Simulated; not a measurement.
GaGeTe:

```
Te Ge Ga
1.0
     2.03608    1.17553   12.00491
    -2.03608    1.17553   12.00491
     0.00000   -2.35107   12.00491
Te Ge Ga
2 2 2
Direct
  0.88637 0.88637 0.88637
  0.11363 0.11363 0.11363
  0.67776 0.67776 0.67776
  0.32224 0.32224 0.32224
  0.74541 0.74541 0.74541
  0.25459 0.25459 0.25459
```

The cell is a database's computed one.

Base run:

* Program: an electronic-structure code
* Functional: PBE
* Potentials or basis: built-in PAW
* Cutoff: 420 eV (not typed: the program's choice for these potentials)
* k mesh: 8 × 8 × 8
* Occupations: fermi-dirac, width 0.05 eV
* Spin: no spin polarisation

Its results: band gap on the k mesh 0.28 eV, direct; pressure 1.8 GPa; largest force 0.215 eV/Å.

Q: The run is repeated on the same cell with these changes: functional from PBE to LDA. What comes out?

A: Band gap on the k mesh 0.11 eV, direct; pressure -2.1 GPa; largest force 0.131 eV/Å.

LDA binds more tightly than PBE, so the same cell stands under less pressure.

Caveats: spin-orbit coupling is left out, which moves the levels of the heavy elements; the PAW data sets come from PBE, with cores solved anew for the run's functional, which leaves a small shift of forces and pressure (some runs).

Wall-clock times with 6 atoms in the input: LDA band structure, 17 s; PBE band structure, 17 s. They ran on 2 threads of Intel Xeon 6975P-C (Granite Rapids). Launch command: `dft run input.yaml --threads 2 --pin off --max-ram 5632MiB --backend cpu --events-out ev --progress --plain --runs-dir out`. This isn't a like-for-like benchmark. The hosts were shared, and the program was a development build.
